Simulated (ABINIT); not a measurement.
Input of an ABINIT 10.8.3 (patched build) run:

File run.abi:

```
pp_dirpath "./"
pseudos "Cd.LDA_PW-JTH.xml, Se.LDA_PW-JTH.xml, S.LDA_PW-JTH.xml"

acell 3*1.0
rprim
     8.1213860290     0.0000000000     0.0000000000
    -4.0606930146     7.0333266152     0.0000000000
     0.0000000000     0.0000000000    13.2429606863
ntypat 3
znucl 48 34 16
natom 4
typat 1 1 2 3
xred
     0.3333333333     0.6666666667     0.0096440000
     0.0000000000     0.0000000000     0.4902270000
     0.3333333333     0.6666666667     0.6257460000
     0.0000000000     0.0000000000     0.1223820000
chkprim 0
chksymtnons 0
tolsym 1.0e-6

ecut 598.650497 eV
pawecutdg 44.0
pawovlp -1

kptopt 1
ngkpt 6 6 3
nshiftk 1
shiftk 0.0 0.0 0.0

ixc 7

nband 22
occopt 3
tsmear 0.05 eV

nstep 100
tolvrs 1.0e-9

iomode 3
prtwf 0
prtden 0
prteig 0
prtebands 0
enunit 1

ionmov 2
ntime 60
tolmxf 0.0005
optcell 2
dilatmx 1.08
ecutsm 0.5
```

Potentials or basis: JTH PAW LDA v2.0.

Run with:

```console
$ abinit run.abi > log 2>&1
```

Problem. Estimate the relaxed cell.

Solution. a = 4.159 Å, b = 4.159 Å, c = 6.792 Å, α = 90.00°, β = 90.00°, γ = 120.00°.

Problem. What does it give for the relaxed volume?

Solution. 25.44 Å³/atom.

Problem. Estimate the band gap on the k mesh.

Solution. 0.59 eV, direct.

Forces in eV/Å, atoms in the order of the input:
```
Cd   0.000  0.000  0.011
Cd   0.000  0.000 -0.016
Se   0.000  0.000 -0.003
S    0.000  0.000  0.008
```

LDA gaps usually lie below the measured ones, often by a third to a half.

Time and hardware: the LDA cell relaxation behind this (4 atoms in its input) took 15 min of wall time on one thread of AMD EPYC (Zen 3). The host was shared with other jobs.
